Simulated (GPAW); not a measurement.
Runs of GPAW 26.7.0 on Zr. Symmetry: P6_3/mmc, No. 194, hexagonal system. Conventional cell: a = 3.232 Å, b = 3.232 Å, c = 5.147 Å, α = 90.00°, β = 90.00°, γ = 120.00°. Zr (site symmetry -6m2) has 12 Zr at 3.18 to 3.23 Å as nearest neighbours. 

| task | level | potentials or basis | cell | k mesh | cutoff (eV) | smearing | optimizer | fmax | max steps | convergence | band path | mesh quality | gap on the mesh (eV) | pressure (GPa) | relaxed volume (Å³/atom) |
| --- | --- | --- | --- | --- | --- | --- | --- | --- | --- | --- | --- | --- | --- | --- | --- |
| relaxation of cell and atoms | PBE+D3(BJ) | GPAW PAW data sets (gpaw-data 1.2.1), pw | relaxed | 9 × 9 × 5 | 600 | fermi-dirac 0.05 eV | FIRE | 0.05 eV/Å | 40 | density=1e-05 forces=0.0001 | - | not flagged | none | 0.0 | (a) |
| band structure | LDA | the program's PAW data sets (release 1.2.1) made for this functional, pw | as given | 9 × 9 × 5 | 600 | fermi-dirac 0.05 eV | - | - | - | - | GMKGALHA,LM,KH | not flagged | - | -6.5 | - |
| one-shot levels on a semilocal density | LDA | the program's PAW data sets (release 1.2.1) made for this functional, pw | as given | 6 × 6 × 3 | 500 | fermi-dirac 0.05 eV | - | - | - | - | - | coarse | none | -6.6 | - |
| relaxation of cell and atoms | PBE+D3(BJ) | GPAW PAW data sets (gpaw-data 1.2.1), pw | relaxed | 7 × 7 × 4 | 600 | fermi-dirac 0.05 eV | FIRE | 0.01 eV/Å | 40 | - | - | not flagged | none | 0.0 | 22.39 |
| single point | PBE | GPAW PAW data sets (gpaw-data 1.2.1), pw | as given | 9 × 9 × 5 | 600 | gaussian 0.027 eV | - | - | - | - | - | not flagged | none | (b) | - |

Alike in all rows: no spin polarisation.

Question: Fill in the values left out.

Answer: (a) 22.38; (b) 0.2.

Caveats: some runs use coarse meshes; the real-space grid changes only in steps as the cell moves (some runs); pairwise dispersion overbinds metals, which lowers pressure and volume (some runs); the cutoff is short for stress and forces, so pressures can be off by a GPa or more (some runs); one-shot exact exchange on a metal's smeared states is rough (some runs).

A k mesh can miss the band edges, and the runs leave out spin-orbit coupling on Zr.

A gap of «none» marks a metal or a gap under the smearing width.

Not every run made on this cell is shown here.

Cost: 5 timed runs behind this (inputs of 2 atoms) took 21 s to 17 min of wall time each (median 43 s), on one thread of Arm Neoverse V2 or Intel Xeon Platinum 8559C (Emerald Rapids). Of these: PBE single point, 21 s; LDA band structure, 42 s; PBE+D3(BJ) cell relaxation (2 runs), 43 s to 3.1 min each. The times give a sense of scale, and aren't a controlled comparison. The hosts were shared, so the times are rough.
